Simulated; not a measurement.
# TaS2: substituted relatives

The task here is to estimate one member of a computed series from the others.

Program: an electronic-structure code. Level of theory: DFT PBE, scalar-relativistic, plane waves, PAW. These are calculated values, not measurements.

2 further runs of the same task are left out: 2 set aside as unsound or not needed.

## The starting structure

It takes space group P-3m1 (No. 164, trigonal). The conventional cell has a = 3.377 Å, b = 3.377 Å, c = 6.763 Å, α = 90.00°, β = 90.00°, γ = 120.00°. Ta (site symmetry -3m) is surrounded by 6 S at 2.48 Å. S (site symmetry 3m) has 3 Ta at 2.48 Å as nearest neighbours.

Coordinates:

```
Ta S
1.0
     3.37735    0.00000    0.00000
    -1.68868    2.92487    0.00000
     0.00000    0.00000    6.76331
Ta S
1 2
Direct
  0.00000 0.00000 0.00000
  0.66667 0.33333 0.77317
  0.33333 0.66667 0.22683
```

It goes back to an entry of the Materials Project.

It is the result of an earlier relaxation at this level (volume 22.27 Å³/atom; gap on the mesh: none (metal)).

The first run:

input.yaml

```yaml
crystal:
  lattice:
    - [3.2820031122, 0.0, 0.0]
    - [-1.6410015561, 2.8422980704, 0.0]
    - [0.0, 0.0, 6.5723629445]
  atoms:
    - { symbol: Mo, position: [0.0, 0.0, 0.0], spin: 1.0 }
    - { symbol: S, position: [0.6666666667, 0.3333333333, 0.7731719451] }
    - { symbol: S, position: [0.3333333333, 0.6666666667, 0.2268280549] }
basis:
  ecutwfc: 420
kpoints:
  mp_grid: { grid: [6, 6, 4] }
hamiltonian:
  xc: pbe
scf:
  occupations: { method: gaussian, width: 0.1 }
  lower_state_search: "off"
output:
  forces: true
  stress: true
  eigenvalues: true
  populations: true
magnetization:
  spin_polarized: true
```

Command:

```sh
dft run input.yaml --threads 1 --pin off --max-ram 1331MiB --backend cpu --events-out ev --progress --plain --runs-dir out
```

Among the steps run: Probe: one point at the start (MoS2); Rough relaxation on the coarse mesh (MoS2); Relaxing cell and atoms (MoS2); Probe: one point at the start (NbTe2); A loose first relaxation (NbTe2); Relaxing cell and atoms (NbTe2).

One table of the session follows, with a row left open; its other results are not shown here.

It belongs to the step «The crystals compared». Lengths are those of the vectors of the cell that was run:

| swap | volume (Å³/atom) | a (Å) | b (Å) | c (Å) | ΔH_f (eV/atom) |
| --- | --- | --- | --- | --- | --- |
| none | 22.27 | 3.377 | 3.377 | 6.763 | -1.044 |
| S → Se, Ta → V | 22.77 | 3.342 | 3.342 | 7.063 | -0.699 |
| Ta → V | ? | ? | ? | ? | ? |
| Ta → Mo | 20.46 | 3.194 | 3.194 | 6.945 | -0.614 |
| S → Te, Ta → Nb | 28.57 | 3.683 | 3.683 | 7.297 | -0.426 |

**Question.** Estimate the row for Ta → V.

The run gave: volume (Å³/atom): 19.45; a (Å): 3.191; b (Å): 3.191; c (Å): 6.618; ΔH_f (eV/atom): -0.872. In the column «volume (Å³/atom)» it is the lowest.

Lengths are those of the computed cell. Formation energies count from the elements' standard states in the same functional (gases as molecules), at zero temperature and without zero-point motion. Rows of earlier swaps come from the sessions before.

Caveats from the session: Layers here are held mostly by dispersion, which this level lacks, so their spacing and the stiffness across them are unreliable there. Warnings in the runs' records: seeded moment not kept.

Wall-clock times with 3 atoms in the input, where recorded: PBE single point (2 runs), 6.6 to 12 s each; PBE cell relaxation (6 runs), 20 s to 9.4 min each. They ran on one thread (processor not recorded). Each time covers all that its run computed. The program was a development build.
